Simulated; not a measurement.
# LaPtGe (LaGePt-type): a single-point run

The task is a single-point run on LaPtGe (LaGePt-type). The structure is shown as the input types it.

Computed with an electronic-structure code (DFT PBE, scalar-relativistic, plane waves, PAW, unless a step's input says otherwise).

1 further run of the same task is left out (it didn't finish). Runs told in other sessions of the task aren't counted.

### Step 1. The starting structure

Symmetry: I4_1md, No. 109, tetragonal system. The conventional cell has a = 4.302 Å, b = 4.302 Å, c = 15.153 Å, α = 90.00°, β = 90.00°, γ = 90.00°. Ge (site symmetry 2mm) is surrounded by 3 Pt at 2.50 to 2.51 Å. La (site symmetry 2mm) is surrounded by 6 Ge at 3.27 to 3.36 Å and 6 Pt at 3.29 to 3.31 Å. Around Pt (site symmetry 2mm) lie 3 Ge at 2.50 to 2.51 Å.

Coordinates:

```xyz
6
Lattice="-2.1510 2.1510 7.5766 2.1510 -2.1510 7.5766 2.1510 2.1510 -7.5766" Properties=species:S:1:pos:R:3 pbc="T T T"
Ge    0.0000    2.1510    2.5664
Ge    0.0000    0.0000   13.9313
La    2.1510    0.0000    3.7796
La    0.0000    0.0000    7.5679
Pt    0.0000    2.1510    5.0795
Pt    0.0000    0.0000    1.2912
```

### Step 2. Input and run

input.yaml reads:

```yaml
crystal:
  lattice:
    - [-2.1509717314, 2.1509717314, 7.5766130463]
    - [2.1509717314, -2.1509717314, 7.5766130463]
    - [2.1509717314, 2.1509717314, -7.5766130463]
  atoms:
    - { symbol: Ge, position: [0.6693632169, 0.1693632169, 0.5] }
    - { symbol: Ge, position: [0.9193632169, 0.9193632169, 0.0] }
    - { symbol: La, position: [0.2494240917, 0.7494240917, 0.5] }
    - { symbol: La, position: [0.4994240917, 0.4994240917, 0.0] }
    - { symbol: Pt, position: [0.8352116914, 0.3352116914, 0.5] }
    - { symbol: Pt, position: [0.0852116914, 0.0852116914, 0.0] }
basis:
  ecutwfc: "120 eV"
  ecutrho_ratio: 4
kpoints:
  mp_grid: { grid: [10, 10, 10] }
hamiltonian:
  xc: pbe
scf:
  occupations: { method: gaussian, width: 0.05 }
  max_iter: 80
output:
  forces: true
  stress: true
```

The run is started by

```sh
> dft run input.yaml --threads 4 --pin off --max-ram 7168MiB --backend cpu --events-out ev --progress --plain --runs-dir out
```

**Question.** How will this run end, and is anything wrong with its input?

The run converged and reported no error, with warnings (cutoff below recommended). It gives a pressure of -27 GPa, which is large.

In the input, basis.ecutwfc is 120 eV. With so few plane waves the basis is incomplete by a wide margin. The potentials' recommended cutoff is 420 eV.

To check: set basis.ecutwfc to 420.

Of two timed runs behind this (inputs of 6 atoms), the shorter took 3 s of wall time and the longer 68 s, on 4 threads of Intel Xeon 6975P-C (Granite Rapids). Of these: PBE single point, 68 s. The hosts were shared with other jobs. The program was a development build.
